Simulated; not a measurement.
# W2N3: a hydrostatic pressure series

The task here is to estimate one member of a computed series from the others.

Method: DFT PBEsol, scalar-relativistic, plane waves, PAW.

1 further run of the same task is left out (set aside as unsound or not needed).

### The system as given

Symmetry: Cm, No. 8, monoclinic system. The conventional cell has a = 5.003 Å, b = 8.612 Å, c = 5.353 Å, α = 90.00°, β = 108.35°, γ = 90.00°. Around W (site symmetry 1) lie 6 N at 2.09 to 2.13 Å. Around W (site symmetry m) lie 6 N at 2.07 to 2.09 Å. Around W (site symmetry m) lie 6 N at 1.98 to 2.11 Å. N (site symmetry m) is surrounded by 4 W at 1.98 to 2.11 Å. Around N (site symmetry 1) lie 4 W at 2.01 to 2.13 Å. Around N (site symmetry 1) lie 4 W at 2.09 to 2.11 Å. Around N (site symmetry m) lie 4 W at 2.09 to 2.11 Å.

Coordinates:

```
CELL_PARAMETERS angstrom
2.50168 -4.30584 0.00000
2.50168 4.30584 0.00000
-1.68469 0.00000 5.08048
ATOMIC_POSITIONS crystal
W 0.00638 0.66931 0.00907
W 0.32251 0.32251 0.98429
W 0.66931 0.00638 0.00907
W 0.50816 0.50816 0.52139
N 0.90619 0.90619 0.74986
N 0.25501 0.58802 0.74713
N 0.58802 0.25501 0.74713
N 0.41956 0.73587 0.25056
N 0.09633 0.09633 0.25293
N 0.73587 0.41956 0.25056
```

Source of the structure: the Materials Project (structure only).

The first run:

(A quick probe on a coarse mesh, which set the mesh and smearing, is not shown.)

File input.yaml:

```yaml
crystal:
  lattice:
    - [2.5016804927, -4.3058397411, 0.0]
    - [2.5016804927, 4.3058397411, 0.0]
    - [-1.6846897359, 0.0, 5.0804825965]
  atoms:
    - { symbol: W, position: [0.00637629, 0.6693099, 0.0090724] }
    - { symbol: W, position: [0.3225142, 0.3225142, 0.98428515] }
    - { symbol: W, position: [0.6693099, 0.00637629, 0.0090724] }
    - { symbol: W, position: [0.508161, 0.508161, 0.52139123] }
    - { symbol: "N", position: [0.90618621, 0.90618621, 0.74986495] }
    - { symbol: "N", position: [0.25501403, 0.58801598, 0.74713123] }
    - { symbol: "N", position: [0.58801598, 0.25501403, 0.74713123] }
    - { symbol: "N", position: [0.41956254, 0.73587042, 0.25056135] }
    - { symbol: "N", position: [0.09632643, 0.09632643, 0.25292869] }
    - { symbol: "N", position: [0.73587042, 0.41956254, 0.25056135] }
basis:
  ecutwfc: 420
kpoints:
  mp_grid: { grid: [8, 8, 8] }
hamiltonian:
  xc: pbesol
scf:
  occupations: { method: gaussian, width: 0.1 }
output:
  forces: true
  stress: true
  eigenvalues: true
relax:
  adjacent_minimum: "off"
  f_tol: 0.005
  max_steps: 80
  cell: { stress_tol: 0.05 }
```

Command:

```console
$ dft run input.yaml --threads 2 --pin off --max-ram 5120MiB --backend cpu --events-out ev --progress --plain --runs-dir out
```

Among the steps run: Full relaxation; Relaxing at -3 GPa; 3 GPa; Target pressure 8 GPa; Target pressure 15 GPa; Relaxing at 30 GPa.

One of the session's tables, all rows but one given; the rest of the session is left out.

Lengths are those of the vectors of the cell that was run:

```
P (GPa)  V (Å³/atom)  a (Å)  b (Å)  c (Å)  ΔH (eV/atom)
     -3        10.87  4.970  4.970  5.338        -0.203
      0        10.76  4.954  4.954  5.315         0.000
      3        10.65  4.938  4.938  5.294         0.200
      8            ?      ?      ?      ?             ?
     15        10.25  4.882  4.882  5.216         0.983
     30         9.85  4.824  4.824  5.134         1.923
```

Estimate the missing values for P (GPa) = 8.

Worked estimate for «V (Å³/atom)». A straight line through the neighbours (3, 10.65) and (15, 10.25) gives 10.65 + (10.25 − 10.65) × (8 − 3) / (15 − 3) = 10.48; a parabola fitted to 4 rows on both sides gives 10.47.

The run gave: V (Å³/atom): 10.47; a (Å): 4.914; b (Å): 4.914; c (Å): 5.260; ΔH (eV/atom): 0.530. In «V (Å³/atom)» the line misses by +0.01 and the parabola by 0.00.

ΔH is E + PV over the energy at zero pressure; a, b and c are the vectors of the computed cell. 

Time and hardware: 7 timed runs behind this (inputs of 10 atoms) needed 8.7 s to 7.8 min of wall time each (median 85 s), on 2 threads of AMD EPYC 9R45 (Zen 5) or Arm Neoverse V1. Of these: PBEsol single point, 8.7 s; PBEsol cell relaxation, 7.8 min. The times give a sense of scale, and aren't a controlled comparison. The hosts were shared, so the times are rough. The program was a development build.
